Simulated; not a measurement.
# NiSe (P6_3/mmc): one cell, many starting occupations (series 2), part 2 of 2

Task: map the metastable states of NiSe (P6_3/mmc) by varying the start. Cell and atoms stay fixed.

DFT PBEsol+U (U_eff = 1 eV on Ni d), plane waves, PAW. Earlier steps stand in the parts before.

## 5. Random orbitals: fully mixed, one electron fewer

File input.yaml:

```yaml
crystal:
  lattice:
    - [3.66130116, 0.0, 0.0]
    - [-1.83065058, 3.17077982, 0.0]
    - [0.0, 0.0, 5.35620095]
  atoms:
    - { symbol: Ni, position: [0.0, 0.0, 0.0], spin: 3.0 }
    - { symbol: Ni, position: [0.0, 0.0, 0.5], spin: -3.0 }
    - { symbol: Se, position: [0.3333333333, 0.6666666667, 0.25] }
    - { symbol: Se, position: [0.6666666667, 0.3333333333, 0.75] }
basis:
  ecutwfc: 420
  ecutrho_ratio: 4
kpoints:
  mp_grid: { grid: [6, 6, 4] }
hamiltonian:
  xc: pbesol
  hubbard:
    sites:
      - { site: 0, l: d, u_eff: 1.0, starting_ns: [{ spin: up, occupation_matrix: s0up }, { spin: down, occupation_matrix: s0down }] }
      - { site: 1, l: d, u_eff: 1.0, starting_ns: [{ spin: up, occupation_matrix: s1up }, { spin: down, occupation_matrix: s1down }] }
    occupation_matrices:
      s0up:
        matrix:
          - [0.97, 0.0, 0.0, 0.0, 0.0]
          - [0.0, 0.97, 0.0, 0.0, 0.0]
          - [0.0, 0.0, 0.97, 0.0, 0.0]
          - [0.0, 0.0, 0.0, 0.97, 0.0]
          - [0.0, 0.0, 0.0, 0.0, 0.97]
      s0down:
        matrix:
          - [0.75775, 0.03103, -0.21887, -0.01388, 0.32791]
          - [0.03103, 0.12236, -0.02241, -0.29157, -0.01691]
          - [-0.21887, -0.02241, 0.08666, 0.04215, -0.09327]
          - [-0.01388, -0.29157, 0.04215, 0.85815, 0.08223]
          - [0.32791, -0.01691, -0.09327, 0.08223, 0.17507]
      s1up:
        matrix:
          - [0.86692, -0.06237, 0.25227, 0.12966, -0.05437]
          - [-0.06237, 0.21234, 0.09586, -0.25331, -0.2617]
          - [0.25227, 0.09586, 0.16489, -0.10995, -0.17814]
          - [0.12966, -0.25331, -0.10995, 0.35633, 0.33665]
          - [-0.05437, -0.2617, -0.17814, 0.33665, 0.39951]
      s1down:
        matrix:
          - [0.97, 0.0, 0.0, 0.0, 0.0]
          - [0.0, 0.97, 0.0, 0.0, 0.0]
          - [0.0, 0.0, 0.97, 0.0, 0.0]
          - [0.0, 0.0, 0.0, 0.97, 0.0]
          - [0.0, 0.0, 0.0, 0.0, 0.97]
    ns_hold: until_converged
scf:
  occupations: { method: gaussian, width: 0.05 }
  lower_state_search: "off"
  max_iter: 150
output:
  forces: true
  stress: true
  eigenvalues: true
  populations: true
  hubbard: { sites: [{ site: 0, l: d }, { site: 1, l: d }] }
magnetization:
  spin_polarized: true
```

The typed matrices put 0.97 on the chosen orbitals and 0.02 on the others, and are held until the SCF converges, then released.

Command:

```bash
$ dft run input.yaml --threads 2 --pin off --max-ram 3072MiB --backend cpu --events-out ev --progress --plain --runs-dir out
```

What it wrote, cut to the lines that bear on the results:

```text
Warning: crystal.symmetry: narrowed to the stabiliser of the occupation matrices — unitary ops 12 → 2, anti-unitary 12 → 0; lowered by the specified shells (site 0, l: d), (site 1, l: d); largest admitted image defect 4.4e-16, smallest excluded 4.4e-1 — at a splitting's scale: the group [...]
Warning: RAYON_NUM_THREADS=2 ignored (pool sized by the plan → 2); use --threads N
Ni: projections on atomic orbitals take those of the free atom [Ne] 3s2 3p6 3d8 4s2, of charge +0.00 (hamiltonian.pseudopotentials.projection_atoms); the dataset's partial waves leave at most 1.6e-6 of an orbital's norm unspanned inside its sphere
Se: projections on atomic orbitals take those of the free atom [Ar] 3d10 4s2 4p4, of charge +0.00 (hamiltonian.pseudopotentials.projection_atoms); the dataset's partial waves leave at most 2.3e-6 of an orbital's norm unspanned inside its sphere
[...]
Pseudopotentials: kind: paw
Pseudopotential: Ni, paw, valence charge 18, recommended cutoff 420 eV (normal), Ni.paw
Pseudopotential: Se, paw, valence charge 16, recommended cutoff 420 eV (normal), Se.paw
Functional definition: PBEsol
[...]
Crystal: 4 atoms, lattice volume = 62.181 Å³
[...]
WARN: hamiltonian.hubbard: on 2 of 4 specified blocks the occupation matrix of this SCF's result fails the test of the specified filling. At site 0 ↓ (sites count from 0 in the list of atoms of the cell that this SCF solves) the least filled combination of the orbitals specified full has [...]
  spilling = 0.006094 (of n_electrons = 68.000000)
--- Occupation matrices: 2 shells (run DFT+U table (all-electron-ortho-atomic); ε = 6.46e-4) ---
  Ni0 d_3D: site group D3d (-3m)
  Ni0 d_3D up     Tr n = 4.5897  λ = 0.854 0.854 0.951 0.965 0.965  [2× yz 0.29 Eg(1.00) | z2 1.00 A1g(1.00) | 2× x2-y2 0.29 Eg(1.00)]
  Ni0 d_3D dn     Tr n = 4.2781  λ = 0.702 0.702 0.945 0.965 0.965  [2× xz 0.32 Eg(1.00) | z2 1.00 A1g(1.00) | 2× xy 0.32 Eg(1.00)]
  specified occupation → Ni0 d_3D up: matrix, ‖Δ‖_F = 0.1655, Tr Δ = +0.2603, displaced = 0.1302, d_λ = 0.1655; orbital distance = 0.0000
  specified occupation → Ni0 d_3D dn: matrix, ‖Δ‖_F = 1.4399, Tr Δ = -2.2781, displaced = 1.3206, d_λ = 1.3362; orbital distance = 1.6087
  Ni1 d_3D: site group D3d (-3m)
  Ni1 d_3D up     Tr n = 4.2781  λ = 0.702 0.702 0.945 0.965 0.965  [2× yz 0.32 Eg(1.00) | z2 1.00 A1g(1.00) | 2× x2-y2 0.32 Eg(1.00)]
  Ni1 d_3D dn     Tr n = 4.5897  λ = 0.854 0.854 0.951 0.965 0.965  [2× xz 0.29 Eg(1.00) | z2 1.00 A1g(1.00) | 2× xy 0.29 Eg(1.00)]
  specified occupation → Ni1 d_3D up: matrix, ‖Δ‖_F = 1.5020, Tr Δ = -2.2781, displaced = 1.4059, d_λ = 1.3362; orbital distance = 1.8797
  specified occupation → Ni1 d_3D dn: matrix, ‖Δ‖_F = 0.1655, Tr Δ = +0.2603, displaced = 0.1302, d_λ = 0.1655; orbital distance = 0.0000
  Tr n, λ and their labels are of the run-group-symmetrised matrices; stabiliser: 24 of 48 elements of G0×{1,Θ} (closed), max defect 2.6e-6 at τ = 1.4e-4
```

Wall time 44 s (2 threads of Arm Neoverse V2, shared host); peak memory 0.69 GiB.

It ends with no gap, pressure -6.1 GPa, moments in spheres Ni 0.31, -0.31 μB, largest force component 0.00 eV/Å, 2 symmetry operations imposed. The program reports that the typed filling wasn't kept.

The shells' filling, with natural orbitals sorted by occupation:

```csv
shell,channel,electrons,over 0.8,0.2 to 0.8,under 0.2
Ni 3d (atom 1),up,4.59,5,0,0
Ni 3d (atom 1),down,4.28,3,2,0
Ni 3d (atom 2),up,4.28,3,2,0
Ni 3d (atom 2),down,4.59,5,0,0
```

## 6. Random orbitals: drawn by pairs, first filling

Edit input.yaml of step 5 so:

```diff
@@ -6,4 +6,4 @@
   atoms:
-    - { symbol: Ni, position: [0.0, 0.0, 0.0], spin: 3.0 }
-    - { symbol: Ni, position: [0.0, 0.0, 0.5], spin: -3.0 }
+    - { symbol: Ni, position: [0.0, 0.0, 0.0], spin: 2.0 }
+    - { symbol: Ni, position: [0.0, 0.0, 0.5], spin: -2.0 }
     - { symbol: Se, position: [0.3333333333, 0.6666666667, 0.25] }
@@ -31,14 +31,14 @@
         matrix:
-          - [0.75775, 0.03103, -0.21887, -0.01388, 0.32791]
-          - [0.03103, 0.12236, -0.02241, -0.29157, -0.01691]
-          - [-0.21887, -0.02241, 0.08666, 0.04215, -0.09327]
-          - [-0.01388, -0.29157, 0.04215, 0.85815, 0.08223]
-          - [0.32791, -0.01691, -0.09327, 0.08223, 0.17507]
+          - [0.25587, 0.0, 0.0, 0.41042, 0.0]
+          - [0.0, 0.73413, -0.41042, 0.0, 0.0]
+          - [0.0, -0.41042, 0.25587, 0.0, 0.0]
+          - [0.41042, 0.0, 0.0, 0.73413, 0.0]
+          - [0.0, 0.0, 0.0, 0.0, 0.97]
       s1up:
         matrix:
-          - [0.86692, -0.06237, 0.25227, 0.12966, -0.05437]
-          - [-0.06237, 0.21234, 0.09586, -0.25331, -0.2617]
-          - [0.25227, 0.09586, 0.16489, -0.10995, -0.17814]
-          - [0.12966, -0.25331, -0.10995, 0.35633, 0.33665]
-          - [-0.05437, -0.2617, -0.17814, 0.33665, 0.39951]
+          - [0.495, 0.475, 0.0, 0.0, 0.0]
+          - [0.475, 0.495, 0.0, 0.0, 0.0]
+          - [0.0, 0.0, 0.97, 0.0, 0.0]
+          - [0.0, 0.0, 0.0, 0.73413, -0.41042]
+          - [0.0, 0.0, 0.0, -0.41042, 0.25587]
       s1down:
@@ -50,3 +50,3 @@
           - [0.0, 0.0, 0.0, 0.0, 0.97]
-    ns_hold: until_converged
+    ns_hold: { iters: 12 }
 scf:
```

The typed matrices put 0.97 on the chosen orbitals and 0.02 on the others, and are held for 12 cycles.

Command:

```bash
$ dft run input.yaml --threads 2 --pin off --max-ram 3072MiB --backend cpu --events-out ev --progress --plain --runs-dir out
```

What it wrote, cut to the lines that bear on the results:

```text
Warning: crystal.symmetry: narrowed to the stabiliser of the occupation matrices — unitary ops 12 → 2, anti-unitary 12 → 0; lowered by the specified shells (site 0, l: d), (site 1, l: d); largest admitted image defect 4.4e-16, smallest excluded 7.1e-1 — at a splitting's scale: the group [...]
Warning: RAYON_NUM_THREADS=2 ignored (pool sized by the plan → 2); use --threads N
Ni: projections on atomic orbitals take those of the free atom [Ne] 3s2 3p6 3d8 4s2, of charge +0.00 (hamiltonian.pseudopotentials.projection_atoms); the dataset's partial waves leave at most 1.6e-6 of an orbital's norm unspanned inside its sphere
Se: projections on atomic orbitals take those of the free atom [Ar] 3d10 4s2 4p4, of charge +0.00 (hamiltonian.pseudopotentials.projection_atoms); the dataset's partial waves leave at most 2.3e-6 of an orbital's norm unspanned inside its sphere
[...]
[... 4 set-up lines as earlier in the session ...]
[...]
Crystal: 4 atoms, lattice volume = 62.181 Å³
[...]
WARN: hamiltonian.hubbard: on 2 of 4 specified blocks the occupation matrix of this SCF's result fails the test of the specified filling. At site 0 ↓ (sites count from 0 in the list of atoms of the cell that this SCF solves) the least filled combination of the orbitals specified full has [...]
  spilling = 0.006094 (of n_electrons = 68.000000)
--- Occupation matrices: 2 shells (run DFT+U table (all-electron-ortho-atomic); ε = 1.83e-3) ---
  Ni0 d_3D: site group D3d (-3m)
  Ni0 d_3D up     Tr n = 4.5897  λ = 0.854 0.854 0.951 0.965 0.965  [2× xz 0.29 Eg(1.00) | z2 1.00 A1g(1.00) | 2× xy 0.29 Eg(1.00)]
  Ni0 d_3D dn     Tr n = 4.2781  λ = 0.702 0.702 0.945 0.965 0.965  [2× xz 0.32 Eg(1.00) | z2 1.00 A1g(1.00) | 2× xy 0.32 Eg(1.00)]
  specified occupation → Ni0 d_3D up: matrix, ‖Δ‖_F = 0.1655, Tr Δ = +0.2603, displaced = 0.1302, d_λ = 0.1655; orbital distance = 0.0000
  specified occupation → Ni0 d_3D dn: matrix, ‖Δ‖_F = 1.2398, Tr Δ = -1.3281, displaced = 1.0360, d_λ = 0.9650; orbital distance = 1.5950
  Ni1 d_3D: site group D3d (-3m)
  Ni1 d_3D up     Tr n = 4.2781  λ = 0.702 0.702 0.945 0.965 0.965  [2× xz 0.32 Eg(1.00) | z2 1.00 A1g(1.00) | 2× xy 0.32 Eg(1.00)]
  Ni1 d_3D dn     Tr n = 4.5897  λ = 0.854 0.854 0.951 0.965 0.965  [2× yz 0.29 Eg(1.00) | z2 1.00 A1g(1.00) | 2× x2-y2 0.29 Eg(1.00)]
  specified occupation → Ni1 d_3D up: matrix, ‖Δ‖_F = 1.2531, Tr Δ = -1.3281, displaced = 1.0550, d_λ = 0.9650; orbital distance = 1.6242
  specified occupation → Ni1 d_3D dn: matrix, ‖Δ‖_F = 0.1655, Tr Δ = +0.2603, displaced = 0.1302, d_λ = 0.1655; orbital distance = 0.0000
  Tr n, λ and their labels are of the run-group-symmetrised matrices; stabiliser: 24 of 48 elements of G0×{1,Θ} (closed), max defect 1.5e-5 at τ = 3.9e-4
```

It took 30 s on 2 threads of Arm Neoverse V2, shared host; peak memory 0.68 GiB.

End state: no gap, pressure -6.1 GPa, moments in spheres Ni 0.31, -0.31 μB, largest force component 0.00 eV/Å, 2 symmetry operations imposed. The program reports that the typed filling wasn't kept.

How the shells are filled (orbitals counted by the eigenvalues of the occupation matrices):

```csv
shell,channel,electrons,over 0.8,0.2 to 0.8,under 0.2
Ni 3d (atom 1),up,4.59,5,0,0
Ni 3d (atom 1),down,4.28,3,2,0
Ni 3d (atom 2),up,4.28,3,2,0
Ni 3d (atom 2),down,4.59,5,0,0
```

## 7. All runs side by side

The summary covers parts 1 to 2.

Energies count from the lowest free state and have the smearing extrapolated to zero.

| start | energy (meV/atom) | gap (eV) | pressure (GPa) | largest moment (μB) | SCF cycles | time |
| --- | --- | --- | --- | --- | --- | --- |
| random orbitals: fully mixed, first filling | 0.0 | metal | -6.1 | 0.31 | 35 | 37 s |
| random orbitals: fully mixed, one electron fewer | 0.0 | metal | -6.1 | 0.31 | 39 | 44 s |
| random orbitals: single harmonics, first filling | 0.0 | metal | -6.1 | 0.31 | 34 | 14 s |
| random orbitals: single harmonics, first filling (earlier series) | 0.0 | metal | -6.1 | 0.31 | 33 | 23 s |
| random orbitals: drawn by pairs, first filling | 0.0 | metal | -6.1 | 0.31 | 30 | 30 s |
| random orbitals: single harmonics, second filling | 0.0 | metal | -6.1 | 0.31 | 27 | 16 s |

The 6 free runs end within about 1 meV/atom of each other. The lowest state found need not be the ground state, and the geometry wasn't relaxed for any of them.
